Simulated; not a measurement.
**Vacancy hop by nudged elastic band: In2Au**

Run with:

```bash
dft run input.yaml --threads 4 --pin off --max-ram 8192MiB --backend cpu --events-out ev --progress --plain --runs-dir out
```

input.yaml:

```yaml
crystal:
  lattice:
    - [0.0, 6.59361528, 6.59361528]
    - [6.59361528, 0.0, 6.59361528]
    - [6.59361528, 6.59361528, 0.0]
  atoms:
    - { symbol: Au, position: [-0.00107788, 0.00531081, -0.00046703] }
    - { symbol: In, position: [0.12624298, 0.12534588, 0.1243821] }
    - { symbol: In, position: [0.37161329, 0.38297368, 0.37064487] }
    - { symbol: Au, position: [-0.00234565, 0.00425385, 0.50020844] }
    - { symbol: In, position: [0.12718348, 0.11943993, 0.62619574] }
    - { symbol: In, position: [0.37615388, 0.37354636, 0.87576937] }
    - { symbol: Au, position: [-0.00102233, 0.50109228, 0.00065164] }
    - { symbol: In, position: [0.38057979, 0.8771601, 0.3717274] }
    - { symbol: Au, position: [0.00292133, 0.50421732, 0.49787834] }
    - { symbol: In, position: [0.12231173, 0.63000014, 0.62350793] }
    - { symbol: In, position: [0.37298115, 0.87521003, 0.87812807] }
    - { symbol: Au, position: [0.49990979, -0.00396554, 0.00778621] }
    - { symbol: In, position: [0.62028952, 0.12767736, 0.12815716] }
    - { symbol: In, position: [0.8741495, 0.3757569, 0.37704677] }
    - { symbol: Au, position: [0.5000116, -0.00208926, 0.50072082] }
    - { symbol: In, position: [0.62449427, 0.13327709, 0.61820071] }
    - { symbol: In, position: [0.87531819, 0.37770861, 0.86838543] }
    - { symbol: Au, position: [0.49952506, 0.50325934, 0.00010902] }
    - { symbol: In, position: [0.62565974, 0.62544266, 0.12170385] }
    - { symbol: In, position: [0.87744056, 0.87590047, 0.37640327] }
    - { symbol: Au, position: [0.49761685, 0.5041767, 0.49562793] }
    - { symbol: In, position: [0.62279474, 0.62780648, 0.62239945] }
    - { symbol: In, position: [0.87327475, 0.87768236, 0.87573317] }
kpoints:
  mp_grid: { grid: [2, 2, 2] }
magnetization:
  spin_polarized: false
scf:
  occupations: { method: gaussian, width: 0.1 }
hamiltonian:
  pseudopotentials: { kind: paw }
  xc: pbe
basis:
  ecutwfc: 420
neb:
  images: 5
  relax_end_points: true
  climbing: true
  f_tol: 0.05
  max_iterations: 40
  order_check: false
  final_atoms:
    - { symbol: Au, position: [-0.00107788, 0.00531081, -0.00046703] }
    - { symbol: In, position: [0.12624298, 0.12534588, 0.1243821] }
    - { symbol: In, position: [0.37161329, 0.38297368, 0.37064487] }
    - { symbol: Au, position: [-0.00234565, 0.00425385, 0.50020844] }
    - { symbol: In, position: [0.12718348, 0.11943993, 0.62619574] }
    - { symbol: In, position: [0.37615388, 0.37354636, 0.87576937] }
    - { symbol: Au, position: [-0.00102233, 0.50109228, 0.00065164] }
    - { symbol: In, position: [0.38057979, 0.8771601, 0.3717274] }
    - { symbol: Au, position: [0.00292133, 0.50421732, 0.49787834] }
    - { symbol: In, position: [0.12231173, 0.63000014, 0.62350793] }
    - { symbol: In, position: [0.37298115, 0.87521003, 0.87812807] }
    - { symbol: Au, position: [0.49990979, -0.00396554, 0.00778621] }
    - { symbol: In, position: [0.62028952, 0.12767736, 0.12815716] }
    - { symbol: In, position: [0.8741495, 0.3757569, 0.37704677] }
    - { symbol: Au, position: [0.5000116, -0.00208926, 0.50072082] }
    - { symbol: In, position: [0.62449427, 0.13327709, 0.61820071] }
    - { symbol: In, position: [0.87531819, 0.37770861, 0.86838543] }
    - { symbol: Au, position: [0.49952506, 0.50325934, 0.00010902] }
    - { symbol: In, position: [0.62565974, 0.62544266, 0.12170385] }
    - { symbol: In, position: [1.12212265, 0.62891933, 0.12160044] }
    - { symbol: Au, position: [0.49761685, 0.5041767, 0.49562793] }
    - { symbol: In, position: [0.62279474, 0.62780648, 0.62239945] }
    - { symbol: In, position: [0.87327475, 0.87768236, 0.87573317] }
```

Origin of the cell: a database entry, scaled a little.

The cell is 2×2×2 cells of In2Au with one In taken out; atom 20 (In) hops into the empty site, 3.31 Å away before the end points are relaxed. All atoms were shaken by about 0.02 Å first.

Output (shortened):

```
Warning: neb: disabling space-group detection — the band's intermediate images generally break the endpoint symmetry, so no spatial operation reduces the k-mesh or symmetrises the density, ex […]
Pseudopotentials: kind: paw
Pseudopotential: Au, paw, valence charge 19, recommended cutoff 420 eV (normal), Au.paw
Pseudopotential: In, paw, valence charge 13, recommended cutoff 420 eV (normal), In.paw
Functional definition: PBE
  exchange = pbe_x(kappa = kappa, mu = beta*pi^2/3)
  correlation = pbe_c(beta = beta)
parallel-image band execution: 4 concurrent image workers
NEB image 0
Crystal: 23 atoms, lattice volume = 573.325 Å³
Basis set: ecut = 420 eV, 11191 PW (Γ), exchange–correlation on 128×128×128 points (8 copies of the dense FFT grid, shifted against one another)
Bands: 209, of which v1, the nominal top of the filled ones, is band 174 counted from 1 (173 counted from 0)
[… 6 lines left out …]
Initial density: superposition of atomic densities (neutral atoms: chi_scale 0, normalization atom), corrected by the library's trained network
Functional: x = pbe(κ = 0.804, μ = 0.219515), c = pbe(β = 0.066725)
SCF iter   1: F=—  HF=-189166.795994 eV  Δρ=2.01e-3  dr2=7.06e-2  defer=46
SCF iter   2: F=—  HF=-189166.790282 eV  Δρ=1.11e-3  dr2=1.14e-2  defer=109
SCF iter   3: F=—  HF=-189166.788947 eV  Δρ=7.32e-4  dr2=5.84e-3  defer=109
[… 3 lines left out …]
SCF iter   7: F=—  HF=-189166.787919 eV  Δρ=1.42e-5  dr2=2.45e-6  defer=109
SCF iter   8: F=—  HF=-189166.787919 eV  Δρ=8.31e-6  dr2=6.66e-7  defer=109
SCF iter   9: F=-189166.787919 eV  HF=-189166.787919 eV  Δρ=2.22e-6  dr2=6.99e-8
NEB iter   1: max|band force component| = 2.650e0 eV/Å  barrier→ = 1.4118 eV  barrier← = 1.4118 eV  Δτ_max = 0.2000 Å  (71 SCF iters)
NEB iter   2: max|band force component| = 3.475e-1 eV/Å  barrier→ = 0.6144 eV  barrier← = 0.6144 eV  CI = image 3  Δτ_max = 0.0894 Å  (52 SCF iters)
NEB iter   3: max|band force component| = 1.776e-1 eV/Å  barrier→ = 0.5187 eV  barrier← = 0.5187 eV  CI = image 3  Δτ_max = 0.0560 Å  (44 SCF iters)
NEB iter   4: max|band force component| = 4.523e-2 eV/Å  barrier→ = 0.4962 eV  barrier← = 0.4962 eV  CI = image 3  Δτ_max = 0.0092 Å  (44 SCF iters)
NEB iter   5: max|band force component| = 3.613e-2 eV/Å  barrier→ = 0.4951 eV  barrier← = 0.4951 eV  CI = image 3  Δτ_max = 0.0000 Å  (7 SCF iters)
--- NEB band (7 images, 5 band iterations, 218 SCF iterations, 60 more in tests of the images' electronic states and relaxations of end points) ---
  forward barrier  = 0.495093 eV
  backward barrier = 0.495095 eV
  lagrangian_above_aufbau_ev (what the smearing adds, to first order; not taken off the barriers): saddle image -0.038566 eV, end points -0.071544 and -0.071580 eV
  climbing image's point = of an order that was not read
  energies are F+E_penalty+E_count in eV, relative to image 0
  image     s (Å)  Δ vs image 0  max|band force component| (eV/Å)
      0    0.0000      0.000000                                 —
      1    0.5863      0.077052                          2.422e-2
      2    1.1725      0.343341                          3.599e-2
  *   3    1.7605      0.495093                          1.144e-2
      4    2.3477      0.343645                          3.613e-2
      5    2.9335      0.077404                          2.440e-2
      6    3.5192     -0.000002                                 —
```

The converged band:

```
image  path over all atoms (Å)  ΔF (eV)  In x     y  z (Å)
    0                     0.00    0.000  8.10  8.24  11.55
    1                     0.59    0.077  7.74  8.23  11.55
    2                     1.17    0.343  7.19  8.23  11.55
    3                     1.76    0.495  6.60  8.23  11.55
    4                     2.35    0.344  6.02  8.23  11.55
    5                     2.93    0.077  5.47  8.23  11.55
    6                     3.52    0.000  5.10  8.23  11.55
```

Highest image (3), forces in eV/Å:

```xyz
23
Lattice="0.000 6.594 6.594 6.594 0.000 6.594 6.594 6.594 0.000" Properties=species:S:1:pos:R:3:forces:R:3 pbc="T T T" image=3
Au    0.009   -0.236    0.238    0.000    0.001   -0.001
In    1.661    1.599    1.648    0.007    0.001    0.004
In    4.951    4.926    4.914   -0.007    0.004    0.001
Au    3.168    3.242   -0.036    0.000    0.002    0.002
In    4.708    4.937    1.659   -0.008    0.000    0.000
In    8.415    8.234    4.956    0.001    0.000    0.000
Au    3.444    0.039    3.354    0.000   -0.002   -0.002
In    8.157    4.937    8.252    0.011    0.000    0.000
Au    6.603    3.516    3.079    0.000    0.000    0.001
In    8.255    4.926    4.914    0.007    0.004    0.001
In   11.544    8.193    8.242   -0.007    0.001    0.004
Au    0.009    3.206    3.389    0.000   -0.003    0.003
In    1.661    4.948    4.997    0.007   -0.004   -0.001
In    4.951    8.275    8.263   -0.007   -0.001   -0.004
Au    3.168    6.632    3.354    0.000   -0.002   -0.002
In    4.790    8.234    4.956   -0.001    0.000    0.000
In    8.497   11.531    8.252    0.008    0.000    0.000
Au    3.444    3.242    6.557    0.000    0.002    0.002
In    5.048    4.937    8.252   -0.011    0.000    0.000
In    6.603    8.234   11.549    0.000    0.000    0.000
Au    6.603    6.668    6.522    0.000    0.003   -0.003
In    8.255    8.275    8.263    0.007   -0.001   -0.004
In   11.544   11.542   11.591   -0.007   -0.004   -0.001
```

Barrier of this path: 0.50 eV forwards, 0.50 eV backwards, after 5 band iterations.

Caveats: no moments, though an odd count or open d shells may carry them; no spin-orbit coupling, though heavy elements are present; the k mesh is coarse if the cell is a metal; a small cell with a neutral vacancy and no spin, whose shape can make like sites unlike; the cell is held at a rescaled volume, and strain moves barriers; the hop was drawn among near neighbours and need not be the easiest path; few images and a loose tolerance, and neither the top nor the ends were tested for their order.

Time: 15 min on 4 threads of Arm Neoverse V1 (shared host), peak memory 5.3 GiB, from the program's own first density.
